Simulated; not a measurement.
Before relaxation, (001) slab as cut from the bulk (ZrSi, Cmcm (No. 63), (0 0 1) face):

```xyz
10
Lattice="3.7715 0.0000 0.0000 -1.8858 4.9807 0.0000 0.0000 0.0000 22.5402" Properties=species:S:1:pos:R:3 pbc="T T T"
Zr    1.8858    1.4457    7.5000
Si    1.8858    4.1978    7.5000
Zr    0.0000    3.5350    9.3850
Si    0.0000    0.7829    9.3850
Zr    1.8858    1.4457   11.2701
Si    1.8858    4.1978   11.2701
Zr    0.0000    3.5350   13.1551
Si    0.0000    0.7829   13.1551
Zr    1.8858    1.4457   15.0402
Si    1.8858    4.1978   15.0402
```

Level of theory: DFT PBE, scalar-relativistic, plane waves, PAW. Settings: cutoff 420 eV, Γ-centred mesh 10×7×1 on the computed 10-atom cell, Gaussian smearing of 0.10 eV; no spin polarisation. A dipole correction removes the field between periodic images along c.

All atoms are free. The cell is fixed. Force threshold 0.02 eV/Å.

```csv
step,E − E_final (eV),largest force (eV/Å)
1,0.338,1.124
2,0.073,0.700
3,0.006,0.115
4,0.001,0.053
5,0.000,0.018
```

Question: What is the final structure?

Answer:
```
CELL_PARAMETERS angstrom
3.77154 0.00000 0.00000
-1.88577 4.98073 0.00000
0.00000 0.00000 22.54019
ATOMIC_POSITIONS crystal
Zr 0.64180 0.28349 0.33908
Si 0.93309 0.86627 0.32909
Zr 0.35313 0.70629 0.41454
Si 0.07602 0.15192 0.41651
Zr 0.64093 0.28176 0.50000
Si 0.91753 0.83538 0.50000
Zr 0.35313 0.70629 0.58546
Si 0.07602 0.15192 0.58349
Zr 0.64180 0.28349 0.66092
Si 0.93309 0.86627 0.67091
```

Cost: 1 run of about 3.9 core-minutes, on Intel Xeon 6975P-C (Granite Rapids) (shared hosts).